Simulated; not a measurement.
# MoS2: further runs, part 2 of 2

The steps go on from the part before.

## (3) Born charges and dielectric tensor, PBEsol

Contents of input.yaml:

```yaml
crystal:
  lattice:
    - [3.184541456, 0.0, 0.0]
    - [-1.592270728, 2.7578938003, 0.0]
    - [0.0, 0.0, 21.67053472]
  atoms:
    - { symbol: Mo, position: [0.3333333333, 0.6666666667, 0.85116023] }
    - { symbol: Mo, position: [0.6666666667, 0.3333333333, 0.14883977] }
    - { symbol: S, position: [0.6666666667, 0.3333333333, 0.77962539] }
    - { symbol: S, position: [0.3333333333, 0.6666666667, 0.077251] }
    - { symbol: S, position: [0.6666666667, 0.3333333333, 0.922749] }
    - { symbol: S, position: [0.3333333333, 0.6666666667, 0.22037461] }
hamiltonian:
  xc: pbesol
  pseudopotentials: { kind: paw }
kpoints:
  mp_grid: { grid: [8, 8, 2] }
scf:
  occupations: { method: fixed }
output:
  eigenvalues: true
dielectric:
  method: response
```

Potentials or basis: built-in PAW.

On the command line:

```
$ dft run input.yaml --threads 2 --pin off --max-ram 5632MiB --backend cpu --events-out ev --progress --plain --runs-dir out
```

Standard output:

```text
Warning: RAYON_NUM_THREADS=2 ignored (pool sized by the plan → 2); use --threads N
Engine: dft, x86_64-unknown-linux-gnu
Pseudopotentials: kind: paw
Pseudopotential: Mo, paw, valence charge 14, recommended cutoff 420 eV (normal), Mo.paw
Pseudopotential: S, paw, valence charge 6, recommended cutoff 420 eV (normal), S.paw
Functional definition: PBEsol
  exchange = pbesol_x
  correlation = pbesol_c
Crystal: 6 atoms, lattice volume = 190.324 Å³
Basis set: ecut = 420 eV, 3721 PW (Γ), exchange–correlation on 48×48×300 points (8 copies of the dense FFT grid, shifted against one another)
Bands: 32, of which v1, the nominal top of the filled ones, is band 26 counted from 1 (25 counted from 0)
Symmetry: 12 space group operations
k-points: 42 of 128 (irreducible under 2 space group operations, time reversal used)
Non-local potential: Mo, projectors of the file, l = 0: 3, l = 1: 2, l = 2: 2, l = 3: 1
Non-local potential: S, projectors of the file, l = 0: 2, l = 1: 2, l = 2: 2
PAW form: soft (Blöchl's): semilocal exchange-correlation on the pseudo side does not see the compensation charge
PAW frozen core: Mo, regenerated for the run's functional, and the local potential with it (the file was generated under x = pbe(κ = 0.804, μ = 0.2195149727645171), c = pbe(β = 0.06672455060314922))
PAW frozen core: S, regenerated for the run's functional, and the local potential with it (the file was generated under x = pbe(κ = 0.804, μ = 0.2195149727645171), c = pbe(β = 0.06672455060314922))
PAW one-centre angular grid: Mo, 590 points (default); XC on 64 Gauss nodes
PAW one-centre angular grid: S, 110 points (default); XC on 64 Gauss nodes
Initial density: superposition of atomic densities (neutral atoms: chi_scale 0, normalization atom), corrected by the library's trained network
Initial wavefunctions: pseudopotential atomic-orbital guess
Functional: x = pbesol(κ = 0.804, μ = 0.12345679012345678), c = pbesol(β = 0.046)
SCF iter   1: F=—  HF=-13340.273888 eV  |F-HF|=—  |Δ(HF+E_count)|=         —  Δρ=5.47e-3  dr2=1.03e-1  ethr=1.77e-3  ⟨swp⟩=5.9  Hψ=5887  notcnv=0  defer=128
[... 58 lines left out ...]
  k-point 41: bands = ["-57.6312", "-57.6312", "-31.9385", "-31.9385", "-31.7899", "-31.7899", "-31.7671", "-31.7671", "-9.1744", "-9.1389", "-8.9157", "-8.8790", "-2.1187", "-2.0390", "-1.8892", "-1.8525", "-0.5688", "-0.5331", "-0.2229", "-0.0272", "0.1169", "0.1963", "1.4581", "1.5496", "2.5332", "2.5595", "5.1663", "5.3543", "5.8293", "5.9481", "6.0929", "6.3779"]
--- Dielectric response (ions clamped): 3 representative field directions + reference, inside a basis on a mesh of 128 k-points (Σ response iterations 21) ---
  ε∞ (high-frequency dielectric tensor):
        9.076406     0.000000    -0.000000
        0.000000     9.076406    -0.000000
       -0.000000    -0.000000     1.904320
  Born effective charges Z* (e; rows j = field, columns β = displacement):
    site 0:
        -1.06560    0.00000   -0.00000
        -0.00000   -1.06560   -0.00000
         0.00000    0.00000   -0.17331
    site 1:
        -1.06560    0.00000   -0.00000
         0.00000   -1.06560   -0.00000
         0.00000    0.00000   -0.17331
    site 2:
         0.53557   -0.00000   -0.00000
        -0.00000    0.53557   -0.00000
         0.00000   -0.00000    0.07789
    site 3:
         0.53003   -0.00000    0.00000
        -0.00000    0.53003    0.00000
         0.00000    0.00000    0.09542
    site 4:
         0.53003   -0.00000    0.00000
        -0.00000    0.53003    0.00000
        -0.00000    0.00000    0.09542
    site 5:
         0.53557   -0.00000   -0.00000
        -0.00000    0.53557   -0.00000
        -0.00000   -0.00000    0.07789
  Z* charge neutrality: 1.114e-2 e pre-enforcement
  solved inside a basis spanned on kpoints, on 8×8×2 k-points, its susceptibility summed on 14×14×2: ε∞ is read to err by 4.6e-2, Z* by 1.7e-2 e (field_mesh: kpoints solves on kpoints); Z* is corrected for what the basis lacks
```

Run time: 65 s. Hardware: 2 threads of Intel Xeon 6975P-C (Granite Rapids), shared host; peak memory 1.5 GiB.

Results:

| Quantity | Value |
| --- | --- |
| Free energy | -13340.2732 eV |
| Band gap on the k mesh | 1.42 eV, indirect (least direct gap 1.95 eV) |
| Electronic dielectric tensor (diagonal) | 9.08, 9.08, 1.90 |
| Born charges (mean of the diagonal) | Mo -0.77; S +0.38, +0.39 e |

Levels at points of the mesh, in eV from the valence-band top:
| k point | band 23 | band 24 | band 25 | band 26 | band 27 | band 28 | band 29 | band 30 |
| --- | --- | --- | --- | --- | --- | --- | --- | --- |
| (0.00, 0.00, 0.00) | -1.93 | -1.71 | -0.50 | 0.00 | 2.38 | 2.38 | 2.39 | 2.39 |
| (0.00, 0.00, -0.50) | -1.93 | -1.71 | -0.50 | 0.00 | 2.38 | 2.38 | 2.39 | 2.39 |
| (0.00, -0.50, 0.00) | -1.41 | -1.36 | -1.05 | -1.01 | 1.84 | 1.85 | 2.33 | 2.41 |
| (0.00, -0.50, -0.50) | -1.41 | -1.36 | -1.05 | -1.01 | 1.84 | 1.85 | 2.33 | 2.41 |
| (-0.50, 0.00, 0.00) | -1.41 | -1.36 | -1.05 | -1.01 | 1.84 | 1.85 | 2.33 | 2.41 |
| (-0.50, 0.00, -0.50) | -1.41 | -1.36 | -1.05 | -1.01 | 1.84 | 1.85 | 2.33 | 2.41 |

Electronic dielectric tensor:
```
9.08 0.00 0.00
0.00 9.08 0.00
0.00 0.00 1.90
```

Born effective charge tensors (e):
atom 1, Mo
```
-1.07  0.00  0.00
 0.00 -1.07  0.00
 0.00  0.00 -0.17
```
atom 2, Mo
```
-1.07  0.00  0.00
 0.00 -1.07  0.00
 0.00  0.00 -0.17
```
atom 3, S
```
0.54 0.00 0.00
0.00 0.54 0.00
0.00 0.00 0.08
```
atom 4, S
```
0.53 0.00 0.00
0.00 0.53 0.00
0.00 0.00 0.10
```
atom 5, S
```
0.53 0.00 0.00
0.00 0.53 0.00
0.00 0.00 0.10
```
atom 6, S
```
0.54 0.00 0.00
0.00 0.54 0.00
0.00 0.00 0.08
```

 As with any semilocal functional, this PBEsol gap is likely too small.
